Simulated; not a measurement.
Wanted: the native input for a run.

```yaml
Task: single point
Functional: PBEsol
Potentials_or_basis: all-electron LAPW, scalar-relativistic
Cutoff: 380 eV (chosen from the basis error)
Basis_error_allowed: 0.001 eV/atom
k_mesh: 9 × 9 × 9
Occupations: fermi-dirac, width 0.05 eV
Spin: collinear spin, ferromagnetic start
Starting_moments: "[0.0, 0.0, 0.6, 3.0] μB"
```

The system is CrCuSe2.

```
CELL_PARAMETERS angstrom
1.83800 1.06117 6.45667
-1.83800 1.06117 6.45667
0.00000 -2.12234 6.45667
ATOMIC_POSITIONS crystal
Se 0.26100 0.26100 0.26100
Se 0.73900 0.73900 0.73900
Cu 0.85600 0.85600 0.85600
Cr 0.00000 0.00000 0.00000
```

One way to write it, as run:

input.yaml

```yaml
crystal:
  lattice:
    - [1.838, 1.0611697948, 6.4566666667]
    - [-1.838, 1.0611697948, 6.4566666667]
    - [0.0, -2.1223395895, 6.4566666667]
  atoms:
    - { symbol: Se, position: [0.261, 0.261, 0.261] }
    - { symbol: Se, position: [0.739, 0.739, 0.739] }
    - { symbol: Cu, position: [0.856, 0.856, 0.856], spin: 0.6 }
    - { symbol: Cr, position: [0.0, 0.0, 0.0], spin: 3.0 }
kpoints:
  mp_grid: { grid: [9, 9, 9] }
scf:
  occupations: { method: fermi_dirac, width: 0.05 }
hamiltonian:
  xc: pbesol
  pseudopotentials: { kind: all_electron, lapw: { basis_error: 0.001 } }
magnetization:
  spin_polarized: true
output:
  forces: true
  stress: true
  eigenvalues: true
  populations: true
```

Potentials or basis: all-electron LAPW, scalar-relativistic.

The run is started by

```console
$ dft run input.yaml --threads 4 --pin off --max-ram 12288MiB --backend cpu --events-out ev --progress --plain --runs-dir out
```

Results of the run:

```json
{
 "Pressure": "-2.7 GPa",
 "Largest force": "0.808 eV/Å",
 "Band gap on the k mesh": "0.11 eV, indirect (least direct gap 0.46 eV)",
 "Net moment": "3.00 μB per cell",
 "Absolute moment": "3.38 μB per cell",
 "Site moments": "Se -0.03, -0.08; Cu -0.00; Cr +2.80 μB",
 "Loewdin charges": "Se -0.50, -0.38; Cu +0.57; Cr +0.56 e"
}
```

Caveat: the atomic charges don't sum to the cell's charge; an odd mesh through Γ misses points on the zone boundary, where band edges often lie; only a ferromagnetic start was run, and an antiferromagnetic order may lie lower in energy.

It took 2.7 min on 4 threads of Arm Neoverse V1, on a shared host, peak memory 1.5 GiB.
